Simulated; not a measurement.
**As₂O₃ — 17O NMR of the central transition**

Cell: a computed structure from the Materials Project (it need not be an observed phase), atoms as given.

```yaml
crystal:
  lattice:
    - [8.03178, 0.00000, 0.00000]
    - [0.00000, 4.60469, 0.00000]
    - [-6.23012, 0.00000, 9.10037]
  atoms:
    - { symbol: As, position: [0.44087, 0.17966, 0.12882] }
    - { symbol: As, position: [0.55913, 0.67966, 0.37118] }
    - { symbol: As, position: [0.55913, 0.82034, 0.87118] }
    - { symbol: As, position: [0.44087, 0.32034, 0.62882] }
    - { symbol: As, position: [0.08409, 0.65683, 0.19984] }
    - { symbol: As, position: [0.91591, 0.15683, 0.30016] }
    - { symbol: As, position: [0.91591, 0.34317, 0.80016] }
    - { symbol: As, position: [0.08409, 0.84317, 0.69984] }
    - { symbol: O, position: [0.66536, 0.14484, 0.13167] }
    - { symbol: O, position: [0.33464, 0.64484, 0.36833] }
    - { symbol: O, position: [0.33464, 0.85516, 0.86833] }
    - { symbol: O, position: [0.66536, 0.35516, 0.63167] }
    - { symbol: O, position: [0.57172, 0.31982, 0.31557] }
    - { symbol: O, position: [0.42828, 0.81982, 0.18443] }
    - { symbol: O, position: [0.42828, 0.68018, 0.68443] }
    - { symbol: O, position: [0.57172, 0.18018, 0.81557] }
    - { symbol: O, position: [0.03511, 0.46718, 0.71158] }
    - { symbol: O, position: [0.96489, 0.96718, 0.78842] }
    - { symbol: O, position: [0.96489, 0.53282, 0.28842] }
    - { symbol: O, position: [0.03511, 0.03282, 0.21158] }
```

Sites (sets of like atoms) are named by element and the number of their first atom in this list.

The numbers come from a DFT calculation (r2SCAN, plane waves and PAW, scalar-relativistic, 500 eV cutoff, Γ-centred 3×5×3 k-points, Fermi–Dirac smearing 0.02 eV).

17O has I = 5/2 and Q = -25.58 mb (Pyykkö 2018); at 7.05 T its Larmor frequency is ν₀ = 40.7 MHz. Only the quadrupole interaction is simulated: positions count from each site's isotropic chemical shift, and J coupling is left out, as are shift anisotropy and dipolar coupling, which fast spinning averages.

Problem. Give C_Q, η, the quadrupolar product P_Q = |C_Q|(1 + η²/3)^½, the second-order isotropic shift and the breadth of the pattern (fast magic-angle spinning) for each O site.

Solution. 

```json
{"site": "O9", "first shell": "2 As at 1.79–1.81 Å, angle 123°", "C_Q (MHz)": "-7.23", "η": "0.61", "P_Q (MHz)": "7.66", "δ_QIS (ppm)": "-212", "breadth (kHz)": "20.0"}
{"site": "O13", "first shell": "2 As at 1.79–1.82 Å, angle 127°", "C_Q (MHz)": "-7.53", "η": "0.49", "P_Q (MHz)": "7.83", "δ_QIS (ppm)": "-222", "breadth (kHz)": "21.0"}
{"site": "O17", "first shell": "2 As at 1.80 Å, angle 123°", "C_Q (MHz)": "-7.44", "η": "0.71", "P_Q (MHz)": "8.05", "δ_QIS (ppm)": "-235", "breadth (kHz)": "21.9"}
```

δ_QIS = −(ν_Q²/30ν₀²)[I(I+1) − 3/4](1 + η²/3) × 10⁶ ppm with ν_Q = 3|C_Q|/[2I(2I−1)]; it falls as 1/B₀² in ppm, and the breadth as 1/B₀ in kHz.

The broadest static pattern spans 70 kHz. The table holds for spinning faster than that; slower spinning leaves sidebands.

At O9, O13 and O17 V_zz runs parallel to the line that joins its two neighbours (within 3°) in each case.

Timing: the run behind this (20 atoms in its input) took 1.7 min of wall time on one thread of Arm Neoverse V2. Launch command: `dft run input.yaml --threads 1 --pin off --max-ram 2560MiB --backend cpu --events-out ev --progress --plain --runs-dir out`. The host was shared, and the program was a development build.
